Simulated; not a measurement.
# AgI: the effect of functional

AgI:

```xyz
2
Lattice="0.0000 3.1704 3.1704 3.1704 0.0000 3.1704 3.1704 3.1704 0.0000" Properties=species:S:1:pos:R:3 pbc="T T T"
I     4.7556    4.7556    4.7556
Ag    0.0000    0.0000    0.0000
```

Measurements of this composition are mostly on another form, of space group No. 229.

The cell isn't the ideal one: volume scaled by 0.94.

Alike in all runs:

- Program: an electronic-structure code
- Task: single point
- Potentials or basis: all-electron LAPW, scalar-relativistic
- Cutoff: 264 eV (chosen from the basis error)
- Basis error allowed: 0.001 eV/atom
- k mesh: 7 × 7 × 7
- Occupations: fermi-dirac, width 0.05 eV
- Spin: no spin polarisation

Task: One run gave: gap on the mesh 1.19 eV; pressure 2.0 GPa. Which functional did it use?
A. LDA
B. r2SCAN
C. PBEsol

Result: C.

| functional | gap on the mesh (eV) | pressure (GPa) |
| --- | --- | --- |
| LDA | 1.06 | 0.2 |
| PBEsol | 1.19 | 2.0 |
| r2SCAN | 1.83 | 4.2 |

Caveats: spin-orbit coupling is left out, which moves the levels of the heavy elements.

Runs at the PBE level aren't shown here.

Wall times with 2 atoms in the input: LDA single point, 11 s; PBEsol single point, 11 s; r2SCAN single point, 16 s. They ran on one thread of Intel Xeon at 2.7 GHz. Each time covers all that its run computed. The hosts were shared, and the program was a development build.
